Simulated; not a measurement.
Structure: LuO2H2Cl (from a published structure, hydrogen sites as listed), at its r2SCAN+rVV10 minimum. The symmetry is P2_1/m (No. 11, monoclinic); a = 6.131 Å, b = 3.492 Å, c = 6.518 Å, β = 104.9° in the conventional setting, 11.24 Å³ an atom. Lu is surrounded by 6 O at 2.28–2.35 Å and 2 Cl at 2.78 Å; H is surrounded by 1 O at 0.97 Å and 1 Cl at 2.45 Å; H is surrounded by 1 O at 0.97 Å and 2 Cl at 2.47 Å; Cl is surrounded by 3 H at 2.45–2.47 Å and 2 Lu at 2.78 Å; O is surrounded by 1 H at 0.97 Å and 3 Lu at 2.28–2.34 Å; O is surrounded by 1 H at 0.97 Å and 3 Lu at 2.28–2.35 Å.

```
CELL_PARAMETERS angstrom
6.13076 0.00000 -0.00128
0.00000 3.49225 0.00000
-1.67335 0.00000 6.29927
ATOMIC_POSITIONS crystal
Lu 0.27961 0.25000 0.10731
Lu 0.72039 0.75000 0.89269
H 0.12706 0.75000 0.76480
H 0.87294 0.25000 0.23520
H 0.63271 0.75000 0.30643
H 0.36729 0.25000 0.69357
Cl 0.22660 0.75000 0.42375
Cl 0.77340 0.25000 0.57625
O 0.10530 0.75000 0.90690
O 0.89470 0.25000 0.09310
O 0.54362 0.75000 0.16025
O 0.45638 0.25000 0.83975
```

4 runs of a plane-wave code on this cell differ in the functional (and in the settings that go with it). Levels are in eV from each run's valence top; v1 is the last filled band, c1 the first empty one.

Run A, mean stress +1.2 GPa (compression positive):
```
point     v4     v3     v2     v1    c1    c2
    Γ  -0.87  -0.85  -0.22   0.00  5.36  5.94
    Z  -0.85  -0.85  -0.65  -0.65  6.86  6.86
    D  -0.90  -0.90  -0.71  -0.71  7.01  7.01
    B  -0.53  -0.50  -0.46  -0.20  5.97  6.18
```

Run B, mean stress +2.0 GPa (compression positive):
```
point     v4     v3     v2     v1    c1    c2
    Γ  -1.01  -0.83  -0.20   0.00  7.13  7.52
    Z  -1.01  -1.01  -0.71  -0.71  8.69  8.69
    D  -1.07  -1.07  -0.75  -0.75  8.84  8.84
    B  -0.72  -0.55  -0.41  -0.18  7.78  8.03
```

Run C, mean stress +2.1 GPa (compression positive):
```
point     v4     v3     v2     v1    c1    c2
    Γ  -1.00  -0.82  -0.20   0.00  6.38  6.79
    Z  -1.00  -1.00  -0.70  -0.70  7.93  7.93
    D  -1.06  -1.06  -0.74  -0.74  8.07  8.07
    B  -0.71  -0.55  -0.40  -0.17  7.01  7.27
```

Run D, mean stress +4.6 GPa (compression positive):
```
point     v4     v3     v2     v1    c1    c2
    Γ  -0.87  -0.85  -0.22   0.00  4.82  5.22
    Z  -0.85  -0.85  -0.65  -0.65  6.28  6.28
    D  -0.90  -0.90  -0.71  -0.71  6.44  6.44
    B  -0.53  -0.49  -0.47  -0.21  5.41  5.63
```

Q: Match the runs to PBE, r2SCAN, HSE06, PBE0.

A: A is r2SCAN, B is PBE0, C is HSE06, D is PBE. In order of the gap: PBE 4.82, r2SCAN 5.36, HSE06 6.38, PBE0 7.13 eV.

Spin-unpolarised calculation; the starting structure is a published one, and the numbers are computed.

Spin-orbit coupling is left out.

The program warns that its thresholds are loose for a hybrid's stress.

The meshes of the hybrids are coarse, so their gaps aren't converged to the digits shown.

Timing: 6 timed runs behind this (inputs of 12 atoms) took 5.1 to 47 s of wall time each (median 23 s), on one NVIDIA H100 GPU, with 2 threads of AMD EPYC 7R13 (Zen 3). For example: r2SCAN single point, 5.1 s; PBE band structure, 7.8 s; r2SCAN+rVV10 relaxation, 22 s; PBE0 single point, 40 s; HSE06 single point, 47 s. This isn't a like-for-like benchmark. The hosts were shared with other jobs. The program was a development build.
